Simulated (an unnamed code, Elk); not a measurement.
## YAs: computed DOS

```
Y As
1.0
     0.00000    2.89300    2.89300
     2.89300    0.00000    2.89300
     2.89300    2.89300    0.00000
Y As
1 1
Direct
  0.00000 0.00000 0.00000
  0.50000 0.50000 0.50000
```

The cell is COD entry 9008767, as deposited and not checked against the literature; nothing was relaxed.

These are results of Elk 11.2.3 with local patches, DFT, PBE, all-electron APW+lo, Dirac cores, scalar-relativistic bands, not measurements.

Numerical set-up: a Γ-centred 10×10×10 k mesh, Fermi–Dirac smearing of 0.0544 eV, R·Kmax = 8 on the mean sphere radius, lmax = 10, no spin polarisation; the unnamed code's LAPW agrees with Elk's plain run of this crystal in finding no gap (where the two part, Elk's levels and gaps are left out).

States per eV and cell, averaged over 0.6 eV, from -4.4 to 3.5 eV, with energies (bin centres) from the Fermi level; empty bins are left out. The partial columns, the largest 4 alone, are parts inside the muffin-tin spheres by angular momentum, or the part between the spheres (interstitial), summed over atoms of an element.

| E (eV) | total | interstitial | Y d | As p | As d |
| --- | --- | --- | --- | --- | --- |
| -4.2 | 0.25 | 0.14 | 0.01 | 0.07 | 0.00 |
| -3.6 | 1.17 | 0.62 | 0.08 | 0.37 | 0.00 |
| -3.0 | 1.52 | 0.79 | 0.09 | 0.51 | 0.00 |
| -2.4 | 1.31 | 0.64 | 0.13 | 0.46 | 0.01 |
| -1.9 | 3.43 | 1.47 | 0.53 | 1.32 | 0.01 |
| -1.3 | 1.93 | 0.80 | 0.27 | 0.78 | 0.01 |
| -0.7 | 0.64 | 0.26 | 0.08 | 0.27 | 0.00 |
| -0.1 | 0.18 | 0.08 | 0.03 | 0.06 | 0.00 |
| 0.5 | 0.26 | 0.13 | 0.08 | 0.03 | 0.01 |
| 1.0 | 0.54 | 0.26 | 0.19 | 0.05 | 0.02 |
| 1.6 | 0.91 | 0.42 | 0.37 | 0.07 | 0.04 |
| 2.2 | 1.35 | 0.57 | 0.59 | 0.10 | 0.05 |
| 2.8 | 1.59 | 0.61 | 0.79 | 0.08 | 0.06 |
| 3.3 | 2.68 | 0.87 | 1.51 | 0.11 | 0.09 |

Wall-clock with 2 atoms in the input: unnamed code, 32 s, on one thread (processor not recorded). Time covers all that its run computed. The unnamed code was a development build.
